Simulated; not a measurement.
**InTe (Fm-3m) under several functionals**

Plane-wave DFT with scalar-relativistic PAW potentials. The same structure was relaxed (cell and atoms, symmetry kept) in separate runs at each level. No spin polarisation.

Problem. How do the levels PBE, PBEsol, r2SCAN compare?

Solution.
| level | cutoff (eV) | k mesh | V (Å³/atom) | a (Å) | B0 (GPa) |
| --- | --- | --- | --- | --- | --- |
| PBEsol | 420 | 12×12×12 | 29.170 | 6.157 | – |
| r2SCAN | 500 | 12×12×12 | 30.210 | 6.229 | – |
| PBE | 420 | 12×12×12 | 31.037 | 6.285 | 39 |

The usual order of volumes, PBEsol < PBE, holds here (29.170, 31.037 Å³/atom). As a rule PBEsol, built on the gradient expansion of slowly varying densities, lies between LDA and PBE; PBE's stronger gradient term for exchange weakens bonds. r2SCAN lies 2.7 % under PBE in volume.

Timing: 10 of the runs behind this (inputs of 2 atoms) needed 3.5 to 48 s of wall time each (median 4.3 s), on 1 to 2 threads of Arm Neoverse V2 (where recorded). Some hosts were shared with other jobs. The program was a development build.
